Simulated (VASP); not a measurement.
# HfB (Fm-3m) in VASP: notebook

Runs on HfB. Level: PBE. Tasks: single point.

Program: VASP 6.6.1. These are calculated values, not measurements. Logs are shortened: lines on timing, memory, paths and dates and some standing lists are left out, and cuts for length are marked.

**1. The structure**

It takes space group Fm-3m (No. 225, cubic). Conventional cell: a = 4.620 Å, b = 4.620 Å, c = 4.620 Å, α = 90.00°, β = 90.00°, γ = 90.00°. Hf (site symmetry m-3m) is surrounded by 6 B at 2.31 Å. Around B (site symmetry m-3m) lie 6 Hf at 2.31 Å.

**2. Single point, PBE**

Contents of INCAR:

```
SYSTEM = HfB
  PREC = Accurate
  ENCUT = 220
  EDIFF = 1E-7
  ISMEAR = 0
  SIGMA = 0.2
  LREAL = .FALSE.
  LASPH = .TRUE.
  NELM = 100
  ALGO = Normal
  ISIF = 2
  LWAVE = .FALSE.
  LCHARG = .FALSE.
  GGA = PE
  ADDGRID = .FALSE.
```

Contents of KPOINTS:

```
Automatic mesh
0
G
  9 9 9
  0 0 0
```

Contents of POSCAR:

```
HfB
1.0
    0.0000000000      2.3100000000      2.3100000000
    2.3100000000      0.0000000000      2.3100000000
    2.3100000000      2.3100000000      0.0000000000
Hf B
1 1
Direct
    0.5151560000      0.4972490000      0.5170180000
   -0.0078840000     -0.0130770000      0.0248910000
```

Potentials or basis: VASP PAW PBE potentials, release 64 (Hf_pv, B_s).

On the command line:

```bash
$ cat potpaw_PBE.64/Hf_pv/POTCAR potpaw_PBE.64/B_s/POTCAR > POTCAR
$ mpirun -np 1 vasp_std > vasp.out
```

OUTCAR:

```text
SYSTEM = HfB
   PREC = Accurate
   ENCUT = 220
   EDIFF = 1E-7
   ISMEAR = 0
   LREAL = .FALSE.
   LASPH = .TRUE.
   NELM = 100
   ISIF = 2
   GGA = PE

 Found    365 irreducible k-points:

 Following reciprocal coordinates:
            Coordinates               Weight
  0.000000  0.000000  0.000000      1.000000
  0.111111  0.000000  0.000000      2.000000
  0.000000  0.111111  0.000000      2.000000
  0.000000  0.000000  0.111111      2.000000
  0.111111  0.111111  0.111111      2.000000
  0.222222  0.000000  0.000000      2.000000
   k-points           NKPTS =    365   k-points in BZ     NKDIM =    365   number of bands    NBANDS=     10
   number of dos      NEDOS =    301   number of ions     NIONS =      2
   total plane-waves  NPLWV =   4096
   dimension x,y,z NGX =    16 NGY =   16 NGZ =   16
   dimension x,y,z NGXF=    32 NGYF=   32 NGZF=   32
   ions per type =               1   1
   NGX,Y,Z   is equivalent  to a cutoff of   8.14,  8.14,  8.14 a.u.
   NGXF,Y,Z  is equivalent  to a cutoff of  16.28, 16.28, 16.28 a.u.
 SYSTEM =  HfB
   PREC   = accura    normal or accurate (medium, high low for compatibility)
   ISTART =      0    job   : 0-new  1-cont  2-samecut
   ICHARG =      2    charge: 1-file 2-atom 10-const
   ISPIN  =      1    spin polarized calculation?
   LNONCOLLINEAR =      F non collinear calculations
   LSORBIT =      F    spin-orbit coupling
   LASPH  =      T    aspherical Exc in radial PAW
   ENCUT  =  220.0 eV  16.17 Ry    4.02 a.u.   3.95  3.95  3.95*2*pi/ulx,y,z
   NELM   =    100;   NELMIN=  2; NELMDL= -5     # of ELM steps
   EDIFF  = 0.1E-06   stopping-criterion for ELM
   LREAL  =      F    real-space projection
   EDIFFG = 0.1E-05   stopping-criterion for IOM
   NSW    =      0    number of steps for IOM
   IBRION =     -1    ionic relax: 0-MD 1-quasi-New 2-CG
   NFREE  =      0    steps in history (QN), initial steepest desc. (CG)
   ISIF   =      2    stress and relaxation
   ISYM   =      2    0-nonsym 1-usesym 2-fastsym
   POTIM  = 0.5000    time-step for ionic-motion
   TEBEG  =    0.0;   TEEND  =   0.0 temperature during run
   PSTRESS=    0.0 pullay stress
   NELECT =      13.0000    total number of electrons
   NUPDOWN=      -1.0000    fix difference up-down
   EMIN   =  10.00;   EMAX   =-10.00  energy-range for DOS
   EFERMI =   0.00;   METHOD = LEGACY
   ISMEAR =     0;   SIGMA  =   0.20  broadening in eV -4-tet -1-fermi 0-gaus
   EFERMI_NEDOS =   21; number of points for ismear=-14 and -15
   IALGO  =     38    algorithm
   IMIX   =      4    mixing-type and parameters
     AMIX     =   0.40;   BMIX     =  1.00
     AMIX_MAG =   1.60;   BMIX_MAG =  1.00
  volume/ion in A,a.u.               =      12.33        83.18
  Fermi-wavevector in a.u.,A,eV,Ry     =   1.322617  2.499383 23.800871  1.749315
  Thomas-Fermi vector in A             =   2.452285
   LORBIT       =      0    0 simple, 1 ext, 2 COOP (PROOUT), +10 PAW based schemes
   GGA     = PE    functional components
   LHFCALC =     F    Hartree Fock is set to
   AEXX    =    0.0000 exact exchange contribution
   IVDW    =     0    specifies the selected vdW correction
   LEPSILON=     F    determine dielectric tensor
   LRPA    =     F    only Hartree local field effects (RPA)
 non-spin polarized calculation
 Gauss-broadening in eV      SIGMA  =   0.20
  energy-cutoff  :      220.00
  volume of cell :       24.65
 maximum number of plane-waves:       190
   NGX =  7   NGY =  7   NGZ =  7

 number of electron      12.9999999 magnetization

 Free energy of the ion-electron system (eV)
  ---------------------------------------------------
  ext. energy  EPLUGINS =         0.00000000
  ---------------------------------------------------
  free energy    TOTEN  =       -16.94225207 eV

  energy without entropy =      -16.92666156  energy(sigma->0) =      -16.93445681

 E-fermi :   5.7931     XC(G=0): -12.2726

 val. band max:        5.7792097586   @ k =   0.1111   0.0000   0.3333
 cond. band min:       5.8059060131   @ k =   0.0000   0.3333   0.1111
 fundamental gap:      0.0266962545
 Fermi energy:         5.7930515960

 k-point     1 :       0.0000    0.0000    0.0000
  band No.  band energies     occupation
      1     -22.5243      2.00000
      2     -22.5167      2.00000
      3     -22.5148      2.00000
      4      -3.8483      2.00000
      5       7.8054      0.00000
      6       7.8180      0.00000
      7       7.9473      0.00000
      8       9.2679      0.00000
      9       9.7594      0.00000
     10      10.0360      0.00000

 k-point     2 :       0.1111    0.0000    0.0000
  band No.  band energies     occupation
      1     -22.6108      2.00000
      2     -22.5311      2.00000
      3     -22.5251      2.00000
      4      -3.4931      2.00000
      5       6.7906      0.00000
      6       7.4084      0.00000
      7       7.4933      0.00000
      8       8.6624      0.00000
      9       8.7835      0.00000
     10      10.3314      0.00000

 k-point     3 :       0.0000    0.1111    0.0000
  band No.  band energies     occupation
      1     -22.6115      2.00000
      2     -22.5305      2.00000
      3     -22.5252      2.00000
      4      -3.4926      2.00000
      5       6.7712      0.00000
      6       7.4172      0.00000
      7       7.5422      0.00000
      8       8.6839      0.00000
      9       8.7597      0.00000
     10      10.2479      0.00000

 k-point     4 :       0.0000    0.0000    0.1111
  band No.  band energies     occupation
      1     -22.6115      2.00000
      2     -22.5304      2.00000
      3     -22.5253      2.00000
      4      -3.4926      2.00000
      5       6.7694      0.00000
      6       7.4169      0.00000
      7       7.5483      0.00000
      8       8.6926      0.00000
      9       8.7504      0.00000
     10      10.2396      0.00000

 k-point     5 :       0.1111    0.1111    0.1111
  band No.  band energies     occupation
      1     -22.6107      2.00000
      2     -22.5312      2.00000
      3     -22.5252      2.00000
      4      -3.4932      2.00000
      5       6.7969      0.00000
      6       7.4008      0.00000
      7       7.4840      0.00000
      8       8.6658      0.00000
      9       8.7801      0.00000
     10      10.3565      0.00000

 k-point     6 :       0.2222    0.0000    0.0000
  band No.  band energies     occupation
      1     -22.8372      2.00000
      2     -22.5553      2.00000
      3     -22.5491      2.00000
      4      -2.5170      2.00000
      5       5.1257      2.00000
      6       6.0478      0.07166
      7       6.0838      0.03980
      8       9.4636      0.00000
      9       9.4920      0.00000
     10      10.8074      0.00000

 [... further k-points ...]

------------------------ aborting loop because EDIFF is reached ----------------------------------------

  FORCE on cell =-STRESS in cart. coord.  units (eV):
  Direction    XX          YY          ZZ          XY          YZ          ZX
  --------------------------------------------------------------------------------------
  -------------------------------------------------------------------------------------
  Total        3.6536637      3.7263409      4.0090166     -0.0050482     -0.0674538     -0.0113116
  in kB      237.4505679    242.1738383    260.5448582     -0.3280804     -4.3838019     -0.7351360
  external PRESSURE =     246.7230881 kB  Pullay stress =       0.0000000 kB

 VOLUME and BASIS-vectors are now :
 -----------------------------------------------------------------------------
  energy-cutoff  :      220.00
  volume of cell :       24.65
      direct lattice vectors                 reciprocal lattice vectors
     0.000000000  2.310000000  2.310000000    -0.216450216  0.216450216  0.216450216
     2.310000000  0.000000000  2.310000000     0.216450216 -0.216450216  0.216450216
     2.310000000  2.310000000  0.000000000     0.216450216  0.216450216 -0.216450216

 POSITION                                       TOTAL-FORCE (eV/Angst)
 -----------------------------------------------------------------------------------
      2.34296      2.38432      2.33866        -0.066433     -0.414310     -0.941847
      2.33729      2.34929      4.57158         0.066433      0.414310      0.941847
 -----------------------------------------------------------------------------------
    total drift:                               -0.000005     -0.000046     -0.000120

  FREE ENERGIE OF THE ION-ELECTRON SYSTEM (eV)
  ---------------------------------------------------
  free  energy   TOTEN  =       -16.9422520655 eV

  energy  without entropy=      -16.9266615590  energy(sigma->0) =      -16.93445681
```

OSZICAR:

```text
N       E                     dE             d eps       ncg     rms          rms(c)
DAV:   1     0.322671323808E+01    0.32267E+01   -0.45772E+03  7628   0.623E+02
DAV:   2    -0.180139933531E+02   -0.21241E+02   -0.20192E+02  9226   0.153E+02
DAV:   3    -0.185872933712E+02   -0.57330E+00   -0.56441E+00  9484   0.190E+01
DAV:   4    -0.185939576233E+02   -0.66643E-02   -0.66516E-02  9942   0.212E+00
DAV:   5    -0.185940442774E+02   -0.86654E-04   -0.86624E-04  9732   0.154E-01    0.659E+01
DAV:   6    -0.170129456465E+02    0.15811E+01   -0.54044E+00 11120   0.157E+01    0.422E+01
DAV:   7    -0.169668341043E+02    0.46112E-01   -0.85075E-01 11578   0.666E+00    0.878E+00
DAV:   8    -0.169422682951E+02    0.24566E-01   -0.10989E-01 11178   0.228E+00    0.577E-01
DAV:   9    -0.169422612967E+02    0.69984E-05   -0.22934E-03  9394   0.401E-01    0.145E-01
DAV:  10    -0.169422515287E+02    0.97680E-05   -0.10893E-04  9386   0.827E-02    0.184E-02
DAV:  11    -0.169422521246E+02   -0.59587E-06   -0.22099E-06  8846   0.130E-02    0.822E-03
DAV:  12    -0.169422520655E+02    0.59048E-07   -0.48164E-07 10238   0.493E-03
   1 F= -.16942252E+02 E0= -.16934457E+02  d E =-.155905E-01
```

stdout:

```text
POSCAR found type information on POSCAR HfB
 POSCAR found :  2 types and       2 ions
 scaLAPACK will be used
 LDA part: xc-table for (Slater+PW92), standard interpolation
 POSCAR, INCAR and KPOINTS ok, starting setup
 FFT: planning ... GRIDC
 FFT: planning ... GRID_SOFT
 FFT: planning ... GRID
 WAVECAR not read
 entering main loop
```

It took 7.2 s on 1 thread of Intel Xeon 6975P-C (Granite Rapids), shared host; peak memory 0.14 GiB.

The run converged, but a check on its numbers failed (symmetry, net force, bounds or a known fault of this set-up), so they aren't taken as properties of the crystal.

Caveat: the cutoff lies under the usual one of these potentials, so the numbers hold a large basis-set error.

**3. Single point, PBE**

INCAR: that of step 2 with these lines changed.

```diff
@@ -2,3 +2,3 @@
   PREC = Accurate
-  ENCUT = 220
+  ENCUT = 400
   EDIFF = 1E-7
```

Contents of KPOINTS:

```
Automatic mesh
0
G
  7 7 7
  0 0 0
```

Contents of POSCAR:

```
HfB
1.0
    0.0000000000      2.3100000000      2.3100000000
    2.3100000000      0.0000000000      2.3100000000
    2.3100000000      2.3100000000      0.0000000000
Hf B
1 1
Direct
    0.5000000000      0.5000000000      0.5000000000
    0.0000000000      0.0000000000      0.0000000000
```

Potentials or basis: VASP PAW PBE potentials, release 64 (Hf_pv, B_s).

On the command line:

```bash
$ cat potpaw_PBE.64/Hf_pv/POTCAR potpaw_PBE.64/B_s/POTCAR > POTCAR
$ mpirun -np 1 vasp_std > vasp.out
```

It took 2.6 s on 1 thread of Intel Xeon 6975P-C (Granite Rapids), shared host; peak memory 0.13 GiB.

These settings aren't checked as converged: the numbers below hold their error.

Results:

| Property | Result |
| --- | --- |
| Free energy | -17.1433 eV |
| Pressure | 30.5 GPa |
| Band gap on the k mesh | none (metal or under the smearing width) |

Caveat: the pressure on the cell as given is tens of GPa.

**4. Single point, PBE**

INCAR is that of step 3.

KPOINTS is that of step 3.

Contents of POSCAR:

```
HfB
1.0
    0.0000000000      2.3100000000      2.3100000000
    2.3100000000      0.0000000000      2.3100000000
    2.3100000000      2.3100000000      0.0000000000
Hf B
1 1
Direct
    0.5151560000      0.4972490000      0.5170180000
   -0.0078840000     -0.0130770000      0.0248910000
```

Potentials or basis: VASP PAW PBE potentials, release 64 (Hf_pv, B_s).

On the command line:

```bash
$ cat potpaw_PBE.64/Hf_pv/POTCAR potpaw_PBE.64/B_s/POTCAR > POTCAR
$ mpirun -np 1 vasp_std > vasp.out
```

OUTCAR:

```text
SYSTEM = HfB
   PREC = Accurate
   ENCUT = 400
   EDIFF = 1E-7
   ISMEAR = 0
   LREAL = .FALSE.
   LASPH = .TRUE.
   NELM = 100
   ISIF = 2
   GGA = PE

 Found    172 irreducible k-points:

 Following reciprocal coordinates:
            Coordinates               Weight
  0.000000  0.000000  0.000000      1.000000
  0.142857  0.000000  0.000000      2.000000
  0.000000  0.142857  0.000000      2.000000
  0.000000  0.000000  0.142857      2.000000
  0.142857  0.142857  0.142857      2.000000
  0.285714  0.000000  0.000000      2.000000
   k-points           NKPTS =    172   k-points in BZ     NKDIM =    172   number of bands    NBANDS=     10
   number of dos      NEDOS =    301   number of ions     NIONS =      2
   total plane-waves  NPLWV =  13824
   dimension x,y,z NGX =    24 NGY =   24 NGZ =   24
   dimension x,y,z NGXF=    48 NGYF=   48 NGZF=   48
   ions per type =               1   1
   NGX,Y,Z   is equivalent  to a cutoff of  12.21, 12.21, 12.21 a.u.
   NGXF,Y,Z  is equivalent  to a cutoff of  24.43, 24.43, 24.43 a.u.
 SYSTEM =  HfB
   PREC   = accura    normal or accurate (medium, high low for compatibility)
   ISTART =      0    job   : 0-new  1-cont  2-samecut
   ICHARG =      2    charge: 1-file 2-atom 10-const
   ISPIN  =      1    spin polarized calculation?
   LNONCOLLINEAR =      F non collinear calculations
   LSORBIT =      F    spin-orbit coupling
   LASPH  =      T    aspherical Exc in radial PAW
[... 69 lines left out ...]
      9       9.6553      0.00000
     10       9.8472      0.00000
[... 53 lines left out ...]
 k-point     6 :       0.2857    0.0000    0.0000
  band No.  band energies     occupation
      1     -23.0258      2.00000
      2     -22.6180      2.00000
      3     -22.6124      2.00000
      4      -1.7647      2.00000
      5       4.1738      2.00000
      6       5.3323      1.99318
      7       5.3559      1.98886
      8      10.1706      0.00000
      9      10.1913      0.00000
     10      11.0949      0.00000

 [... further k-points ...]

------------------------ aborting loop because EDIFF is reached ----------------------------------------

  FORCE on cell =-STRESS in cart. coord.  units (eV):
  Direction    XX          YY          ZZ          XY          YZ          ZX
  --------------------------------------------------------------------------------------
  -------------------------------------------------------------------------------------
  Total        4.6517689      4.7087957      4.9391787     -0.0041819     -0.0592361     -0.0095456
  in kB      302.3171440    306.0232984    320.9958271     -0.2717814     -3.8497369     -0.6203627
  external PRESSURE =     309.7787565 kB  Pullay stress =       0.0000000 kB

 VOLUME and BASIS-vectors are now :
 -----------------------------------------------------------------------------
  energy-cutoff  :      400.00
  volume of cell :       24.65
      direct lattice vectors                 reciprocal lattice vectors
     0.000000000  2.310000000  2.310000000    -0.216450216  0.216450216  0.216450216
     2.310000000  0.000000000  2.310000000     0.216450216 -0.216450216  0.216450216
     2.310000000  2.310000000  0.000000000     0.216450216  0.216450216 -0.216450216

 POSITION                                       TOTAL-FORCE (eV/Angst)
 -----------------------------------------------------------------------------------
      2.34296      2.38432      2.33866        -0.062732     -0.386716     -0.851424
      2.33729      2.34929      4.57158         0.062732      0.386716      0.851424
 -----------------------------------------------------------------------------------
    total drift:                                0.000030     -0.000001     -0.000005

  FREE ENERGIE OF THE ION-ELECTRON SYSTEM (eV)
  ---------------------------------------------------
  free  energy   TOTEN  =       -17.1038679990 eV

  energy  without entropy=      -17.0743382591  energy(sigma->0) =      -17.08910313
```

OSZICAR:

```text
N       E                     dE             d eps       ncg     rms          rms(c)
DAV:   1     0.590501918920E+01    0.59050E+01   -0.63382E+03  4706   0.111E+03
DAV:   2    -0.180008062992E+02   -0.23906E+02   -0.22491E+02  5230   0.277E+02
DAV:   3    -0.187948076904E+02   -0.79400E+00   -0.76288E+00  5410   0.349E+01
DAV:   4    -0.188016938444E+02   -0.68862E-02   -0.68551E-02  5044   0.196E+00
DAV:   5    -0.188017890798E+02   -0.95235E-04   -0.95182E-04  5510   0.214E-01    0.664E+01
DAV:   6    -0.171724147906E+02    0.16294E+01   -0.54973E+00  5660   0.320E+01    0.422E+01
DAV:   7    -0.171300518629E+02    0.42363E-01   -0.86720E-01  6000   0.964E+00    0.969E+00
DAV:   8    -0.171038719029E+02    0.26180E-01   -0.12162E-01  5756   0.449E+00    0.752E-01
DAV:   9    -0.171038631346E+02    0.87683E-05   -0.18152E-03  3958   0.411E-01    0.203E-01
DAV:  10    -0.171038686722E+02   -0.55376E-05   -0.76190E-05  5916   0.128E-01    0.158E-02
DAV:  11    -0.171038682574E+02    0.41482E-06   -0.20228E-06  5406   0.149E-02    0.105E-02
DAV:  12    -0.171038679649E+02    0.29245E-06   -0.57805E-07  5398   0.120E-02    0.164E-03
DAV:  13    -0.171038679990E+02   -0.34098E-07   -0.61745E-09  2518   0.142E-03
   1 F= -.17103868E+02 E0= -.17089103E+02  d E =-.295297E-01
```

stdout:

```text
POSCAR found type information on POSCAR HfB
 POSCAR found :  2 types and       2 ions
 scaLAPACK will be used
 LDA part: xc-table for (Slater+PW92), standard interpolation
 POSCAR, INCAR and KPOINTS ok, starting setup
 FFT: planning ... GRIDC
 FFT: planning ... GRID_SOFT
 FFT: planning ... GRID
 WAVECAR not read
 entering main loop
```

Wall time 11 s (1 thread of Intel Xeon 6975P-C (Granite Rapids), shared host); peak memory 0.16 GiB.

These settings aren't checked as converged: the numbers below hold their error.

What came out:

```
Free energy            : -17.1039 eV
Pressure               : 31.0 GPa
Largest force          : 0.937 eV/Å
Band gap on the k mesh : none (metal or under the smearing width)
```

**5. The reference run**

An earlier run on the cell as given: functional PBE; potentials or basis VASP PAW PBE potentials, release 64 (Hf_pv, B); cutoff 520 eV; k mesh 10 × 10 × 10; occupations fermi-dirac, width 0.05 eV; no spin polarisation.

- Pressure: 30.5 GPa
- Band gap on the k mesh: none (metal or under the smearing width)
